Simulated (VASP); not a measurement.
# Ni3Sn (Fm-3m) in VASP: electric field gradients with PBE

Aim: the electric field gradients of Ni3Sn with PBE.

Program: VASP 6.6.1. These are calculated values, not measurements. Logs are shortened: lines on timing, memory, paths and dates and some standing lists are left out, and cuts for length are marked.

## 1. The crystal as given

The structure is cubic, space group Fm-3m (No. 225). The conventional cell has a = 5.980 Å, b = 5.980 Å, c = 5.980 Å, α = 90.00°, β = 90.00°, γ = 90.00°. Ni (site symmetry m-3m) is surrounded by 8 Ni at 2.59 Å. Ni (site symmetry -43m) is surrounded by 4 Ni at 2.59 Å and 4 Sn at 2.59 Å. Around Sn (site symmetry m-3m) lie 8 Ni at 2.59 Å.

## 2. Electric field gradients, PBE, collinear spin, typed start

Contents of INCAR:

```
SYSTEM = Ni3Sn
PREC = Accurate ; ENCUT = 520
EDIFF = 1E-8 ; ISMEAR = -1
SIGMA = 0.05 ; LREAL = .FALSE.
LASPH = .TRUE. ; NELM = 150
ALGO = Fast ; ISIF = 2
LWAVE = .FALSE. ; LCHARG = .FALSE.
ISPIN = 2 ; MAGMOM = 1.5 1.5 1.5 0
LORBIT = 11 ; LMAXMIX = 4
GGA = PE ; LEFG = .TRUE.
NBANDS = 34
```

Contents of KPOINTS:

```
regular mesh
0
G
  12 12 12
  0 0 0
```

Contents of POSCAR:

```
Ni3Sn
1.0
    0.0000000000      2.9900000000      2.9900000000
    2.9900000000      0.0000000000      2.9900000000
    2.9900000000      2.9900000000      0.0000000000
Ni Sn
3 1
Direct
    0.5000000000      0.5000000000      0.5000000000
    0.2500000000      0.2500000000      0.2500000000
    0.7500000000      0.7500000000      0.7500000000
    0.0000000000      0.0000000000      0.0000000000
```

Potentials or basis: VASP PAW PBE potentials, release 64 (Ni, Sn_d).

Launch:

```
cat potpaw_PBE.64/Ni/POTCAR potpaw_PBE.64/Sn_d/POTCAR > POTCAR
mpirun -np 1 vasp_std > vasp.out
```

OUTCAR:

```text
SYSTEM = Ni3Sn
   PREC = Accurate
   ENCUT = 520
   EDIFF = 1E-8
   ISMEAR = -1
   LREAL = .FALSE.
   LASPH = .TRUE.
   NELM = 150
   ISIF = 2
   ISPIN = 2
   LORBIT = 11
   GGA = PE

 ion  position               nearest neighbor table
   1  0.500  0.500  0.500-   2 2.59   2 2.59   2 2.59   2 2.59   3 2.59   3 2.59   3 2.59   3 2.59
                             4 2.99   4 2.99   4 2.99   4 2.99   4 2.99   4 2.99
   2  0.250  0.250  0.250-   4 2.59   4 2.59   4 2.59   1 2.59   4 2.59   1 2.59   1 2.59   1 2.59
                             3 2.99   3 2.99   3 2.99   3 2.99   3 2.99   3 2.99
   3  0.750  0.750  0.750-   1 2.59   1 2.59   1 2.59   1 2.59   4 2.59   4 2.59   4 2.59   4 2.59
                             2 2.99   2 2.99   2 2.99   2 2.99   2 2.99   2 2.99
   4  0.000  0.000  0.000-   3 2.59   3 2.59   3 2.59   2 2.59   3 2.59   2 2.59   2 2.59   2 2.59
                             1 2.99   1 2.99   1 2.99   1 2.99   1 2.99   1 2.99

  LATTYP: Found a face centered cubic cell.
 ALAT       =     5.9800000000

  Lattice vectors:

 A1 = (   0.0000000000,   2.9900000000,   2.9900000000)
 A2 = (   2.9900000000,   0.0000000000,   2.9900000000)
 A3 = (   2.9900000000,   2.9900000000,   0.0000000000)

Analysis of symmetry for initial positions (statically):
=====================================================================
 Subroutine PRICEL returns:
 Original cell was already a primitive cell.

 Routine SETGRP: Setting up the symmetry group for a
 face centered cubic supercell.

 Subroutine GETGRP returns: Found 48 space group operations
 (whereof 48 operations were pure point group operations)
 out of a pool of 48 trial point group operations.

The static configuration has the point symmetry O_h .

Analysis of symmetry for dynamics (positions and initial velocities):
=====================================================================
 Subroutine PRICEL returns:
 Original cell was already a primitive cell.

 Routine SETGRP: Setting up the symmetry group for a
 face centered cubic supercell.

 Subroutine GETGRP returns: Found 48 space group operations
 (whereof 48 operations were pure point group operations)
 out of a pool of 48 trial point group operations.

The dynamic configuration has the point symmetry O_h .

Analysis of structural, dynamic, and magnetic symmetry:
[... 1953 lines left out ...]
     34      25.0683      0.00000

 [... further k-points ...]
[... 5 lines left out ...]
  --------------------------------------------------------------------------------------
  -------------------------------------------------------------------------------------
  Total       -1.0638194     -1.0638194     -1.0638194      0.0000000      0.0000000      0.0000000
  in kB      -31.8812184    -31.8812184    -31.8812184      0.0000000      0.0000000      0.0000000
  external PRESSURE =     -31.8812184 kB  Pullay stress =       0.0000000 kB

 VOLUME and BASIS-vectors are now :
 -----------------------------------------------------------------------------
  energy-cutoff  :      520.00
  volume of cell :       53.46
      direct lattice vectors                 reciprocal lattice vectors
     0.000000000  2.990000000  2.990000000    -0.167224080  0.167224080  0.167224080
     2.990000000  0.000000000  2.990000000     0.167224080 -0.167224080  0.167224080
     2.990000000  2.990000000  0.000000000     0.167224080  0.167224080 -0.167224080

 POSITION                                       TOTAL-FORCE (eV/Angst)
 -----------------------------------------------------------------------------------
      2.99000      2.99000      2.99000         0.000000     -0.000000      0.000000
      1.49500      1.49500      1.49500         0.000000      0.000000      0.000000
      4.48500      4.48500      4.48500        -0.000000     -0.000000     -0.000000
      0.00000      0.00000      0.00000         0.000000     -0.000000      0.000000
 -----------------------------------------------------------------------------------
    total drift:                                0.000000     -0.000000      0.000000

  FREE ENERGIE OF THE ION-ELECTRON SYSTEM (eV)
  ---------------------------------------------------
  free  energy   TOTEN  =       -20.8131500536 eV

  energy  without entropy=      -20.7905007877  energy(sigma->0) =      -20.80182542

 Electric field gradients (V/A^2)
---------------------------------------------------------------------
 ion       V_xx      V_yy      V_zz      V_xy      V_xz      V_yz
---------------------------------------------------------------------
   1       0.000     0.000    -0.000     0.003     0.003     0.003
   2       0.000     0.000    -0.000     0.003     0.003     0.003
   3       0.000     0.000    -0.000     0.003     0.003     0.003
   4      -0.000    -0.000    -0.000     0.002     0.002     0.002
---------------------------------------------------------------------

 Electric field gradients after diagonalization (V/A^2)
 (convention: |V_zz| > |V_xx| > |V_yy|)
----------------------------------------------------------------------
 ion       V_xx      V_yy      V_zz     asymmetry (V_yy - V_xx)/ V_zz
----------------------------------------------------------------------
   1      -0.003    -0.003     0.006       0.000
   2      -0.003    -0.003     0.006       0.000
   3      -0.003    -0.003     0.006       0.000
   4      -0.002    -0.002     0.004       0.000
----------------------------------------------------------------------

           NMR quadrupolar parameters

 Cq : quadrupolar parameter    Cq=e*Q*V_zz/h
 eta: asymmetry parameters     (V_yy - V_xx)/ V_zz
 Q  : nuclear electric quadrupole moment in mb (millibarn)
----------------------------------------------------------------------
 ion       Cq(MHz)       eta       Q (mb)
----------------------------------------------------------------------
   1       0.000       0.000       1.000
   2       0.000       0.000       1.000
   3       0.000       0.000       1.000
   4       0.000       0.000       1.000
----------------------------------------------------------------------

 total charge

# of ion       s       p       d       tot
------------------------------------------
    1        0.405   0.372   8.398   9.176
    2        0.413   0.421   8.455   9.289
    3        0.413   0.421   8.455   9.289
    4        1.071   1.295  10.093  12.459
--------------------------------------------------
tot          2.303   2.510  35.400  40.213

 magnetization (x)

# of ion       s       p       d       tot
------------------------------------------
    1       -0.000  -0.000  -0.000  -0.000
    2       -0.000   0.000   0.000   0.000
    3       -0.000   0.000   0.000   0.000
    4        0.000   0.000  -0.000   0.000
--------------------------------------------------
tot         -0.000   0.000  -0.000  -0.000
```

stdout:

```text
POSCAR found type information on POSCAR NiSn
 POSCAR found :  2 types and       4 ions
 scaLAPACK will be used
 LDA part: xc-table for (Slater+PW92), standard interpolation
 POSCAR, INCAR and KPOINTS ok, starting setup
 FFT: planning ... GRIDC
 FFT: planning ... GRID_SOFT
 FFT: planning ... GRID
 WAVECAR not read
 entering main loop
WARNING in EDDRMM: call to ZHEGV failed, returncode =   8  4     27
ion   1

ion   2

ion   3

ion   4
```

It took 6.3 min on 1 thread of Intel Xeon Platinum 8375C at 2.90GHz (Ice Lake), shared host; peak memory 0.33 GiB.

Results:

```
Free energy                                           : -20.8132 eV
Pressure                                              : -3.2 GPa
Band gap on the k mesh                                : none (metal or under the smearing width)
Net moment                                            : 0.00 μB per cell
Valence electrons inside the program's atomic spheres : Ni 9.18, 9.29; Sn 12.46
```

Levels at points of the mesh, in eV from the Fermi level:
Spin up:
```tsv
k point	band 19	band 20	band 21	band 22	band 23	band 24	band 25	band 26
(0.00, 0.00, 0.00)	-0.64	-0.57	-0.57	3.26	3.94	3.94	3.94	5.07
(0.50, 0.00, 0.00)	-0.68	-0.59	-0.59	-0.38	3.11	3.11	3.26	3.93
(0.50, 0.50, 0.00)	-0.76	-0.67	-0.60	-0.39	-0.39	-0.37	2.70	3.47
```
Spin down:
```
           k point  band 20  band 21  band 22  band 23  band 24  band 25
(0.00, 0.00, 0.00)    -0.57    -0.57     3.26     3.94     3.94     3.94
(0.50, 0.00, 0.00)    -0.59    -0.59    -0.38     3.11     3.11     3.26
(0.50, 0.50, 0.00)    -0.67    -0.60    -0.39    -0.39    -0.37     2.70
```

Electric field gradients, principal values (V/Å²):
| atom | Vxx | Vyy | Vzz |
| --- | --- | --- | --- |
| 1 Ni | -0.003 | -0.003 | 0.006 |
| 2 Ni | -0.003 | -0.003 | 0.006 |
| 3 Ni | -0.003 | -0.003 | 0.006 |
| 4 Sn | -0.002 | -0.002 | 0.004 |

Caveat: the starting moments collapsed, and a magnetic state may lie lower.
